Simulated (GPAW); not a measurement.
Runs of GPAW 26.7.0 on SiO2. The structure is trigonal, space group R32 (No. 155). Conventional cell: a = 7.951 Å, b = 7.951 Å, c = 7.850 Å, α = 90.00°, β = 90.00°, γ = 120.00°. Si (site symmetry 2) has 4 O at 1.61 to 1.62 Å as nearest neighbours. Around O (site symmetry 2) lie 2 Si at 1.61 Å. Around O (site symmetry 2) lie 2 Si at 1.62 Å. The cell comes from a database or a generator and needn't be the stable form of this composition.

```csv
level,gap on the mesh (eV),pressure (GPa),relaxed volume (Å³/atom),largest force (eV/Å)
PBE+D3,5.49,0.0,16.31,-
PBE+D3M(BJ),(b),-0.1,(c),0.01
PBE,5.48,0.0,16.59,0.02
PBE+D3(BJ),5.50,0.0,16.26,-
PBE+D3(op),5.49,0.0,(a),-
```

Alike in all rows: task relaxation of cell and atoms; potentials or basis GPAW PAW data sets (gpaw-data 1.2.1), pw; no spin polarisation; cell relaxed; k mesh 3 × 3 × 3; cutoff (eV) 800; smearing fermi-dirac 0.05 eV.

Question: Estimate the missing entries.

Answer: (a) 16.33; (b) 5.51; (c) 16.16.

Caveats: the real-space grid changes only in steps as the cell moves.

Time and hardware: 5 timed runs behind this (inputs of 9 atoms) took 7.9 to 12 min of wall time each (median 8.3 min), on one thread of Arm Neoverse V1. Among them: PBE+D3(BJ) cell relaxation, 8 min; PBE cell relaxation, 12 min. Each time covers all that its run computed. The hosts were shared, so the times are rough.
